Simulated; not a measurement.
Free-standing chains of the atoms of MgTe, named by their start (strip: triangular double chain, ladder: square double chain); atoms and period are relaxed, and energies count from relaxed bulk MgTe (F-43m, not its usual structure, 34.48 Å³/atom, gap on the mesh 2.33 eV).

All numbers below come from DFT PBE, scalar-relativistic, plane waves, PAW.

Cutoff 420 eV, Gaussian smearing of 0.05 eV, energies at zero smearing, symmetry of each start kept, collinear spin where a moment is listed.

```json
{"start": "linear chain", "atoms": "2", "k mesh": "1×1×13", "excess energy (eV per host atom)": "0.963", "period (Å)": "5.082", "gap on the mesh (eV)": "1.61", "highest filled level or Fermi level under vacuum (eV)": "5.39", "size of the moment (μB per cell)": "0.00"}
{"start": "dimerised chain", "atoms": "2", "k mesh": "1×1×13", "excess energy (eV per host atom)": "0.963", "period (Å)": "5.082", "gap on the mesh (eV)": "1.61", "highest filled level or Fermi level under vacuum (eV)": "5.39", "size of the moment (μB per cell)": "0.00"}
{"start": "zigzag chain", "atoms": "2", "k mesh": "1×1×14", "excess energy (eV per host atom)": "0.866", "period (Å)": "4.766", "gap on the mesh (eV)": "2.00", "highest filled level or Fermi level under vacuum (eV)": "-", "size of the moment (μB per cell)": "0.00"}
{"start": "ladder chain", "atoms": "4", "k mesh": "1×1×13", "excess energy (eV per host atom)": "0.430", "period (Å)": "4.972", "gap on the mesh (eV)": "2.39", "highest filled level or Fermi level under vacuum (eV)": "-", "size of the moment (μB per cell)": "0.00"}
{"start": "strip chain", "atoms": "2", "k mesh": "1×1×24", "excess energy (eV per host atom)": "1.210", "period (Å)": "2.966", "gap on the mesh (eV)": "0", "highest filled level or Fermi level under vacuum (eV)": "4.44", "size of the moment (μB per cell)": "0.10"}
```

Spin-orbit coupling is left out, which matters for the bands of heavy elements. An odd mesh misses points on the zone edge, so a gap read on it can be too wide.

Each run keeps its start's symmetry and one magnetic start, so lower states can exist. Rows stand on unlike meshes and boxes, so starts that end alike can differ by a few hundredths of an eV per atom.

Cost: 5 runs of about 11 core-minutes in all, on Arm Neoverse V1 (shared hosts).